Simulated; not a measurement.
A run on FeCo3 that went wrong

The input below was meant for crystalline FeCo3, with PBEsol, plane waves and PAW.

```yaml
crystal:
  lattice:
    - [3.53570262, 0.0, 0.0]
    - [0.0, 3.53570262, 0.0]
    - [0.0, 0.0, 3.53570262]
  atoms:
    - { symbol: Fe, position: [0.0, 0.0, 0.0] }
    - { symbol: Co, position: [0.5, 0.5, 0.0] }
    - { symbol: Co, position: [0.5, 0.0, 0.5] }
    - { symbol: Co, position: [0.0, 0.5, 0.5] }
basis:
  ecutwfc: 420
kpoints:
  mp_grid: { grid: [12, 12, 12] }
hamiltonian:
  xc: pbesol
scf:
  occupations: { method: gaussian, width: 0.1 }
output:
  forces: true
  stress: true
  eigenvalues: true
```

Command:

```bash
dft run input.yaml --threads 1 --pin off --max-ram 2560MiB --backend cpu --events-out ev --progress --plain --runs-dir out
```

Output, shortened (HF is the Harris–Foulkes energy, dr2 the density residual in eV):

```text
Pseudopotential: Co, paw, valence charge 17, recommended cutoff 420 eV (normal)
Crystal: 4 atoms, lattice volume = 44.201 Å³
Basis set: ecut = 420 eV, 847 PW (Γ), exchange–correlation on 48×48×48 points (8 copies of the dense FFT grid, shifted against one another)
Bands: 41, of which v1, the nominal top of the filled ones, is band 34 counted from 1 (33 counted from 0)
Symmetry: 48 space group operations
Space group: Pm-3m (ITA 221), of the structure as read, at distance tolerance 3.5e-5 Å
k-points: 84 of 1728
PAW frozen core: Fe, regenerated for the run's functional, and the local potential with it (the file was generated under x = pbe(κ = 0.804, μ = 0.2195), c = pbe(β = 0.0667))
PAW frozen core: Co, regenerated for the run's functional, and the local potential with it (the file was generated under x = pbe(κ = 0.804, μ = 0.2195), c = pbe(β = 0.0667))
Initial density: superposition of atomic densities, corrected by the library's trained network
SCF iter   1: HF=-19726.927452 eV  Δρ=2.69e-2  dr2=1.88e-1
SCF iter   2: HF=-19726.904321 eV  Δρ=6.70e-3  dr2=1.58e-2
SCF iter   3: HF=-19726.902873 eV  Δρ=2.10e-3  dr2=1.94e-3
SCF iter   4: HF=-19726.902645 eV  Δρ=4.28e-4  dr2=2.24e-5
SCF iter   5: HF=-19726.902461 eV  Δρ=9.09e-5  dr2=1.36e-6
SCF iter   6: HF=-19726.902461 eV  Δρ=4.10e-5  dr2=5.07e-7
SCF iter   7: HF=-19726.902461 eV  Δρ=2.53e-5  dr2=2.62e-7
SCF iter   8: F=-19726.902461 eV  HF=-19726.902461 eV  Δρ=2.73e-6  dr2=1.78e-9
SCF 1 converged in 8 iterations: F = -19726.902461 eV  dr2 = 1.78e-9
SCF converged after 8 iterations
Free energy (F): -19726.902461 eV
E sigma→0 (E₀):  -19726.880315 eV
Entropy (-TS):   -0.044292 eV (-11.073 meV/atom)
Fermi energy:    18.233112 eV
--- Forces (eV/Å), atoms counted from 1 ---
  atom   1  Fe     0.00000000     0.00000000     0.00000000
  atom   2  Co     0.00000000     0.00000000    -0.00000000
  atom   3  Co     0.00000000    -0.00000000    -0.00000000
  atom   4  Co     0.00000000    -0.00000000    -0.00000000
--- Stress (GPa, compression-positive) ---
      -25.772144       0.000000       0.000000
       -0.000000     -25.772144       0.000000
        0.000000       0.000000     -25.772144
  P = ⅓ Tr σ = -25.7721 GPa (-257.721 kbar)
```

**Question.** What is the cause?
A. No spin polarisation on a magnet
B. Two atoms' positions swapped
C. No empty bands beside a smearing
D. A Hubbard U on a species that isn't in the cell
E. A Hubbard U on a shell that the atom lacks

**Answer.** A. Without spin the run can't find the magnetic state. The cure is spin polarisation with moments.

The change to the input:

```diff
 crystal:
   atoms:
-    - { symbol: Fe, position: [0.0, 0.0, 0.0] }
-    - { symbol: Co, position: [0.5, 0.5, 0.0] }
-    - { symbol: Co, position: [0.5, 0.0, 0.5] }
-    - { symbol: Co, position: [0.0, 0.5, 0.5] }
+    - { symbol: Fe, position: [0.0, 0.0, 0.0], spin: 2.89 }
+    - { symbol: Co, position: [0.5, 0.5, 0.0], spin: 1.87 }
+    - { symbol: Co, position: [0.5, 0.0, 0.5], spin: 1.87 }
+    - { symbol: Co, position: [0.0, 0.5, 0.5], spin: 1.87 }
+magnetization:
+  spin_polarized: true
```

Result of the mended run: a pressure of -8.48 GPa, no gap. The faulty run's energy lay 200 meV per atom higher.

Time of the mended run: 32 s on 1 thread of Oxide Virtual Turin-like Processor (Zen 5), with other jobs on the host, peak memory 0.64 GiB.